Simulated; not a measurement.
**K2HgO2: trial inputs**

Aim: change settings of a sound input for K2HgO2 at random, sound and unsound, see how each run ends, and step back from each failure until it runs.

Method: DFT PBE, scalar-relativistic, plane waves, PAW for the reference; the trials change it, as their inputs show.

3 further runs of the same task are left out: 1 that didn't finish, 2 set aside as unsound or not needed.

## 1. The structure to begin with

Symmetry: I4/mmm, No. 139, tetragonal system. The conventional cell has a = 3.928 Å, b = 3.928 Å, c = 13.880 Å, α = 90.00°, β = 90.00°, γ = 90.00°. Around K (site symmetry 4mm) lie 5 O at 2.64 to 2.80 Å. Hg (site symmetry 4/mmm) is surrounded by 2 O at 1.96 Å. O (site symmetry 4mm) has 1 Hg at 1.96 Å and 5 K at 2.64 to 2.80 Å as nearest neighbours.

Coordinates:

```cif
data_structure
_symmetry_space_group_name_H-M 'P 1'
_symmetry_Int_Tables_number 1
_cell_length_a 7.4752
_cell_length_b 7.4752
_cell_length_c 7.4752
_cell_angle_alpha 149.535
_cell_angle_beta 149.535
_cell_angle_gamma 43.624
_cell_volume 107.08
loop_
_atom_site_label
_atom_site_type_symbol
_atom_site_fract_x
_atom_site_fract_y
_atom_site_fract_z
_atom_site_occupancy
K1 K 0.33100 0.33100 0.00000 1
K2 K 0.66900 0.66900 0.00000 1
Hg1 Hg 0.00000 0.00000 0.00000 1
O1 O 0.14100 0.14100 0.00000 1
O2 O 0.85900 0.85900 0.00000 1
```

The structure comes from the Crystallography Open Database; it is used as listed.

## 2. The reference input

The input, input.yaml:

```yaml
crystal:
  lattice:
    - [-1.964, 1.964, 6.94]
    - [1.964, -1.964, 6.94]
    - [1.964, 1.964, -6.94]
  atoms:
    - { symbol: K, position: [0.331, 0.331, 0.0] }
    - { symbol: K, position: [0.669, 0.669, 0.0] }
    - { symbol: Hg, position: [0.0, 0.0, 0.0] }
    - { symbol: O, position: [0.141, 0.141, 0.0] }
    - { symbol: O, position: [0.859, 0.859, 0.0] }
basis:
  ecutwfc: 420
kpoints:
  mp_grid: { grid: [6, 6, 6] }
hamiltonian:
  xc: pbe
scf:
  occupations: { method: gaussian, width: 0.1 }
output:
  forces: true
  stress: true
  eigenvalues: true
```

Its results, from an earlier run: -3604.8702 eV/atom at zero smearing, pressure 2.19 GPa, largest force 0.454 eV/Å, gap on the mesh 2.27 eV, in 6 SCF cycles and 13 s.

Settings here are deliberately varied, not converged. Energies are extrapolated to zero smearing. Many trials also carry a cap on SCF cycles, which stays when other changes are undone.

## 3. Trial 1

Edit input.yaml of step 2 so:

```diff
@@ -14,7 +14,9 @@
 kpoints:
-  mp_grid: { grid: [6, 6, 6] }
+  mp_grid: { kspacing: 1.0 }
 hamiltonian:
   xc: pbe
+  hubbard: { sites: [{ species: Hg, l: d, u: 4.1, j: 0.97 }] }
 scf:
-  occupations: { method: gaussian, width: 0.1 }
+  occupations: { method: tetrahedron_uncorrected }
+  max_iter: 60
 output:
```

The run is started by

```console
dft run input.yaml --threads 1 --pin off --max-ram 1331MiB --backend cpu --events-out ev --progress --plain --runs-dir out
```

Output, shortened:

```text
Warning: RAYON_NUM_THREADS=1 ignored (pool sized by the plan → 1); use --threads N
[...]
K: projections on atomic orbitals take those of the free atom [Ne] 3s2 3p6 4s1, of charge +0.00 (hamiltonian.pseudopotentials.projection_atoms); the dataset's partial waves leave at most 2.3e-7 of an orbital's norm unspanned inside its sphere
Hg: projections on atomic orbitals take those of the free atom [Kr 4d10 4f14] 5s2 5p6 5d10 6s2, of charge +0.00 (hamiltonian.pseudopotentials.projection_atoms); the dataset's partial waves leave at most 1.0e-4 of an orbital's norm unspanned inside its sphere
O: projections on atomic orbitals take those of the free atom [He] 2s2 2p4, of charge +0.00 (hamiltonian.pseudopotentials.projection_atoms); the dataset's partial waves leave at most 1.9e-8 of an orbital's norm unspanned inside its sphere
band count auto-derived: 32 (N_el = 50.0; filled up to band 25; 30 by the electrons, moments and atoms)
[...]
Pseudopotentials: kind: paw
Pseudopotential: K, paw, valence charge 9, recommended cutoff 420 eV (normal), K.paw
Pseudopotential: Hg, paw, valence charge 20, recommended cutoff 420 eV (normal), Hg.paw
Pseudopotential: O, paw, valence charge 6, recommended cutoff 420 eV (normal), O.paw
Functional definition: PBE
[...]
Crystal: 5 atoms, lattice volume = 107.079 Å³
Basis set: ecut = 420 eV, 2147 PW (Γ), FFT grids on a1+a3, a2+a3, a3, exchange–correlation on 54×54×100 points (8 copies of the dense FFT grid, shifted against one another)
Bands: 32, of which v1, the nominal top of the filled ones, is band 25 counted from 1 (24 counted from 0)
Symmetry: 16 space group operations
Space group: I4/mmm (ITA 139), of the structure as read, at distance tolerance 4.7e-5 Å
k-points: 6 of 27
[...]
SCF iter   1: F=—  HF=-18026.468830 eV  |F-HF|=—  |Δ(HF+E_count)|=         —  Δρ=7.21e-2  dr2=7.78e0  ethr=3.10e-3  ⟨swp⟩=8.7  Hψ=908  notcnv=0
[...]
SCF iter  10: F=-18023.989497 eV  HF=-18023.989497 eV  |F-HF|=1.53e-8  |Δ(HF+E_count)|=   2.79e-7  Δρ=2.17e-6  dr2=5.95e-9  ethr=2.00e-10  ⟨swp⟩=9.8  Hψ=898  notcnv=0
[...]
SCF converged after 10 iterations
Free energy (F): -18023.989497 eV
[...]
E sigma→0 (E₀):  -18023.989497 eV
Fermi energy:    5.647188 eV
[...]
--- DFT+U+J on-site energies (Liechtenstein; fll double counting; per corrected site; eV) ---
  site 2 (l=d): U=4.1000  J=0.9700  Tr N=9.7697  E_int=157.566979  E_dc=157.231580  E_U=0.335399
--- Forces (eV/Å), atoms counted from 1 ---
  atom   1  K      0.00000000     0.00000000    -0.00083973
  atom   2  K     -0.00000000     0.00000000     0.00083973
  atom   3  Hg     0.00000000     0.00000000    -0.00000000
  atom   4  O      0.00000000     0.00000000     0.80661008
  atom   5  O     -0.00000000     0.00000000    -0.80661008
[...]
--- Stress (GPa, compression-positive) ---
        1.116717      -0.000000       0.000000
       -0.000000       1.116717       0.000000
        0.000000      -0.000000       6.194473
  P = ⅓ Tr σ = 2.8093 GPa (28.093 kbar)
--- Band table (eV; the first three rows and the last of 6) ---
[...]
Occupation matrices written to <dir>
```

It took 11 s on 1 thread of an x86-64 CPU, shared host; peak memory 0.36 GiB.

The run converges in 10 SCF iterations on 6 irreducible k-points: pressure 2.81 GPa, largest force 0.807 eV/Å, gap between the k-points 2.31 eV. Under a U the state reached may not be the lowest.

## 4. Trial 2

Edit input.yaml of step 2 so:

```diff
@@ -14,3 +14,3 @@
 kpoints:
-  mp_grid: { grid: [6, 6, 6] }
+  mp_grid: { kspacing: 0.46 }
 hamiltonian:
```

The run is started by

```console
dft run input.yaml --threads 1 --pin off --max-ram 1331MiB --backend cpu --events-out ev --progress --plain --runs-dir out
```

Output, shortened:

```text
Warning: RAYON_NUM_THREADS=1 ignored (pool sized by the plan → 1); use --threads N
[...]
Pseudopotentials: kind: paw
Pseudopotential: K, paw, valence charge 9, recommended cutoff 420 eV (normal), K.paw
Pseudopotential: Hg, paw, valence charge 20, recommended cutoff 420 eV (normal), Hg.paw
Pseudopotential: O, paw, valence charge 6, recommended cutoff 420 eV (normal), O.paw
Functional definition: PBE
[...]
Crystal: 5 atoms, lattice volume = 107.079 Å³
Basis set: ecut = 420 eV, 2147 PW (Γ), FFT grids on a1+a3, a2+a3, a3, exchange–correlation on 54×54×100 points (8 copies of the dense FFT grid, shifted against one another)
Bands: 30, of which v1, the nominal top of the filled ones, is band 25 counted from 1 (24 counted from 0)
Symmetry: 16 space group operations
Space group: I4/mmm (ITA 139), of the structure as read, at distance tolerance 4.7e-5 Å
k-points: 18 of 125
[...]
SCF iter   1: F=—  HF=-18024.347622 eV  |F-HF|=—  |Δ(HF+E_count)|=         —  Δρ=9.40e-4  dr2=2.49e-4  ethr=1.77e-3  ⟨swp⟩=6.4  Hψ=2241  notcnv=0
[...]
SCF iter   6: F=-18024.350874 eV  HF=-18024.350874 eV  |F-HF|=4.82e-8  |Δ(HF+E_count)|=   8.23e-7  Δρ=5.09e-6  dr2=3.35e-8  ethr=2.00e-10  ⟨swp⟩=6.7  Hψ=2269  notcnv=0
[...]
SCF converged after 6 iterations
Free energy (F): -18024.350874 eV
[...]
E sigma→0 (E₀):  -18024.350874 eV
Fermi energy:    6.901253 eV
[...]
--- Forces (eV/Å), atoms counted from 1 ---
  atom   1  K      0.00000000    -0.00000000     0.00248244
  atom   2  K     -0.00000000    -0.00000000    -0.00248244
  atom   3  Hg     0.00000000     0.00000000     0.00000000
  atom   4  O      0.00000000     0.00000000     0.45350984
  atom   5  O     -0.00000000     0.00000000    -0.45350984
[...]
--- Stress (GPa, compression-positive) ---
        1.220014      -0.000000       0.000000
       -0.000000       1.220014      -0.000000
        0.000000       0.000000       4.121498
  P = ⅓ Tr σ = 2.1872 GPa (21.872 kbar)
--- Band table (eV; the first three rows and the last of 18) ---
[...]
```

Wall time 6.8 s (1 thread of an x86-64 CPU, shared host); peak memory 0.38 GiB.

The run converges in 6 SCF iterations on 18 irreducible k-points: energy 0.02 meV per atom below the reference, pressure 2.19 GPa, largest force 0.454 eV/Å, gap between the k-points 2.37 eV.

## 5. Trial 3

Edit input.yaml of step 2 so:

```diff
@@ -14,5 +14,5 @@
 kpoints:
-  mp_grid: { grid: [6, 6, 6] }
+  mp_grid: { kspacing: 0.41 }
 hamiltonian:
-  xc: pbe
+  xc: revpbe
 scf:
```

The run is started by

```console
dft run input.yaml --threads 1 --pin off --max-ram 1331MiB --backend cpu --events-out ev --progress --plain --runs-dir out
```

Output, shortened:

```text
[...]
SCF converged after 7 iterations
Free energy (F): -18043.391848 eV
[...]
E sigma→0 (E₀):  -18043.391848 eV
Fermi energy:    7.067457 eV
[...]
--- Forces (eV/Å), atoms counted from 1 ---
  atom   1  K      0.00000000     0.00000000     0.03409178
  atom   2  K     -0.00000000     0.00000000    -0.03409178
  atom   3  Hg     0.00000000     0.00000000     0.00000000
  atom   4  O      0.00000000     0.00000000     0.52427120
  atom   5  O     -0.00000000    -0.00000000    -0.52427120
[...]
--- Stress (GPa, compression-positive) ---
        2.888305      -0.000000       0.000000
       -0.000000       2.888305      -0.000000
        0.000000      -0.000000       6.484335
  P = ⅓ Tr σ = 4.0870 GPa (40.870 kbar)
--- Band table (eV; the first three rows and the last of 30) ---
[...]
```

Wall time 21 s (1 thread of an x86-64 CPU, shared host); peak memory 0.4 GiB.

The run converges in 7 SCF iterations on 30 irreducible k-points: pressure 4.09 GPa, largest force 0.524 eV/Å, gap between the k-points 2.37 eV. Forces of this functional on these PAW sets can be off by 10 %.

## 6. Trial 4

Edit input.yaml of step 2 so:

```diff
@@ -12,3 +12,3 @@
 basis:
-  ecutwfc: 420
+  ecutwfc: "14 Ha"
 kpoints:
@@ -16,3 +16,3 @@
 hamiltonian:
-  xc: pbe
+  xc: lda
 scf:
```

The run is started by

```console
dft run input.yaml --threads 1 --pin off --max-ram 1331MiB --backend cpu --events-out ev --progress --plain --runs-dir out
```

Output, shortened:

```text
Warning: basis.ecutwfc = 380.959407443832 eV is below the records' recommended 420 eV, and the density's cutoff is lower with it unless basis.ecutrho_ratio is high enough to keep the records' density cutoff: compare with a run at a higher cutoff
Warning: RAYON_NUM_THREADS=1 ignored (pool sized by the plan → 1); use --threads N
[...]
Pseudopotentials: kind: paw
Pseudopotential: K, paw, valence charge 9, recommended cutoff 420 eV (normal), K.paw
Pseudopotential: Hg, paw, valence charge 20, recommended cutoff 420 eV (normal), Hg.paw
Pseudopotential: O, paw, valence charge 6, recommended cutoff 420 eV (normal), O.paw
Functional definition: SPW92
[...]
Crystal: 5 atoms, lattice volume = 107.079 Å³
Basis set: ecut = 380.959407443832 eV, 1811 PW (Γ), FFT grids on a1+a3, a2+a3, a3
Bands: 30, of which v1, the nominal top of the filled ones, is band 25 counted from 1 (24 counted from 0)
Symmetry: 16 space group operations
Space group: I4/mmm (ITA 139), of the structure as read, at distance tolerance 4.7e-5 Å
k-points: 30 of 216
[...]
SCF iter   1: F=—  HF=-17625.978321 eV  |F-HF|=—  |Δ(HF+E_count)|=         —  Δρ=1.41e-2  dr2=2.13e-1  ethr=1.77e-3  ⟨swp⟩=6.4  Hψ=3748  notcnv=0
[...]
SCF iter   7: F=-17625.931053 eV  HF=-17625.931053 eV  |F-HF|=1.80e-8  |Δ(HF+E_count)|=   4.57e-7  Δρ=4.19e-6  dr2=2.07e-8  ethr=2.00e-10  ⟨swp⟩=5.4  Hψ=3493  notcnv=0
[...]
SCF converged after 7 iterations
Free energy (F): -17625.931053 eV
[...]
E sigma→0 (E₀):  -17625.931053 eV
Fermi energy:    6.366295 eV
[...]
--- Forces (eV/Å), atoms counted from 1 ---
  atom   1  K      0.00000000    -0.00000000    -0.06889778
  atom   2  K     -0.00000000    -0.00000000     0.06889778
  atom   3  Hg     0.00000000     0.00000000     0.00000000
  atom   4  O      0.00000000     0.00000000    -0.07868083
  atom   5  O     -0.00000000     0.00000000     0.07868083
[...]
--- Stress (GPa, compression-positive) ---
       -2.651272      -0.000000       0.000000
       -0.000000      -2.651272      -0.000000
        0.000000      -0.000000      -3.613293
  P = ⅓ Tr σ = -2.9719 GPa (-29.719 kbar)
--- Band table (eV; the first three rows and the last of 30) ---
[...]
```

Run time: 22 s. Hardware: 1 thread of an x86-64 CPU, shared host; peak memory 0.38 GiB.

The run converges in 7 SCF iterations on 30 irreducible k-points: pressure -2.97 GPa, largest force 0.079 eV/Å, gap between the k-points 2.16 eV. It warns that the cutoff lies under the recommended one.

## 7. Trial 5

Edit input.yaml of step 2 so:

```diff
@@ -14,7 +14,12 @@
 kpoints:
-  mp_grid: { grid: [6, 6, 6] }
+  mp_grid: { grid: [2, 2, 2], shift: [0, 0, 0.5] }
 hamiltonian:
-  xc: pbe
+  xc: pbesol
+  dispersion: d3bj
 scf:
   occupations: { method: gaussian, width: 0.1 }
+  lower_state_search: standard
+  mixing: { beta: 0.6 }
+  initial_density: { chi_scale: 0, normalization: atom }
+  max_iter: 79
 output:
```

The run is started by

```console
dft run input.yaml --threads 1 --pin off --max-ram 1331MiB --backend cpu --events-out ev --progress --plain --runs-dir out
```

Output, shortened:

```text
Warning: crystal.symmetry: narrowed to the stabiliser of the k-point mesh — unitary ops 16 → 8; excluded 8 operations that carry a point of the 2×2×2 mesh (shift [0, 0, 0.5]) off the mesh (the run samples exactly the mesh kpoints.mp_grid names, as under crystal.symmetry.detect: false, and [...]
Warning: RAYON_NUM_THREADS=1 ignored (pool sized by the plan → 1); use --threads N
[...]
Pseudopotentials: kind: paw
Pseudopotential: K, paw, valence charge 9, recommended cutoff 420 eV (normal), K.paw
Pseudopotential: Hg, paw, valence charge 20, recommended cutoff 420 eV (normal), Hg.paw
Pseudopotential: O, paw, valence charge 6, recommended cutoff 420 eV (normal), O.paw
Functional definition: PBEsol
[...]
Crystal: 5 atoms, lattice volume = 107.079 Å³
Basis set: ecut = 420 eV, 2147 PW (Γ), FFT grids on a1+a3, a2+a3, a3, exchange–correlation on 54×54×100 points (8 copies of the dense FFT grid, shifted against one another)
Bands: 30, of which v1, the nominal top of the filled ones, is band 25 counted from 1 (24 counted from 0)
Symmetry: 8 space group operations
k-points: 3 of 8
[...]
SCF iter   1: F=—  HF=-17829.518603 eV  |F-HF|=—  |Δ(HF+E_count)|=         —  Δρ=1.20e-1  dr2=2.26e1  ethr=3.10e-3  ⟨swp⟩=5.3  Hψ=358  notcnv=0
[...]
SCF iter  10: F=-17823.297948 eV  HF=-17823.297948 eV  |F-HF|=5.69e-9  |Δ(HF+E_count)|=   1.39e-7  Δρ=3.18e-6  dr2=1.15e-8  ethr=2.00e-10  ⟨swp⟩=6.7  Hψ=368  notcnv=0
[...]
SCF converged after 10 iterations
Free energy (F): -17823.297948 eV
[...]
E sigma→0 (E₀):  -17823.297948 eV
Fermi energy:    6.824017 eV
[...]
--- Forces (eV/Å), atoms counted from 1 ---
  atom   1  K      0.00000000     0.00000000    -0.04542760
  atom   2  K     -0.00000000     0.00000000     0.04542760
  atom   3  Hg     0.00000000     0.00000000     0.00000000
  atom   4  O      0.00000000     0.00000000     0.12777578
  atom   5  O     -0.00000000     0.00000000    -0.12777578
[...]
--- Stress (GPa, compression-positive) ---
       -2.764176       0.003228       0.000000
        0.003228      -2.764176      -0.000000
        0.000000      -0.000000      -1.273341
  P = ⅓ Tr σ = -2.2672 GPa (-22.672 kbar)
--- Band table (eV) ---
[...]
```

Run time: 5.6 s. Hardware: 1 thread of an x86-64 CPU, shared host; peak memory 0.31 GiB.

The run converges in 10 SCF iterations on 3 irreducible k-points: pressure -2.27 GPa, largest force 0.128 eV/Å, gap between the k-points 2.82 eV. It warns that the mesh lowers the symmetry.

## 8. Results

```
trial                                                                                        keys drawn  first outcome  set back  last run, energy against the reference (per atom)  its CPU time
    1                                   the Hubbard term, the SCF limits, the k-points, the occupations      converged      none                                                n/a           7 s
    2                                                                                      the k-points      converged      none                                          -0.02 meV         5.8 s
    3                                                                      the k-points, the functional      converged      none                                                n/a          10 s
    4                                                           the wavefunction cutoff, the functional      converged      none                                                n/a         8.3 s
    5  the dispersion correction, the k-points, the mixing, the search for lower states, the functional      converged      none                                                n/a         2.8 s
```

Of the 5 drawn inputs in this table 5 converged at once. Energies (at zero smearing) are compared only where functional, U, dispersion, potentials, charge, fields and number of atoms are the reference's. These settings were drawn at random to show what each does; none of the numbers is a converged property of the crystal.
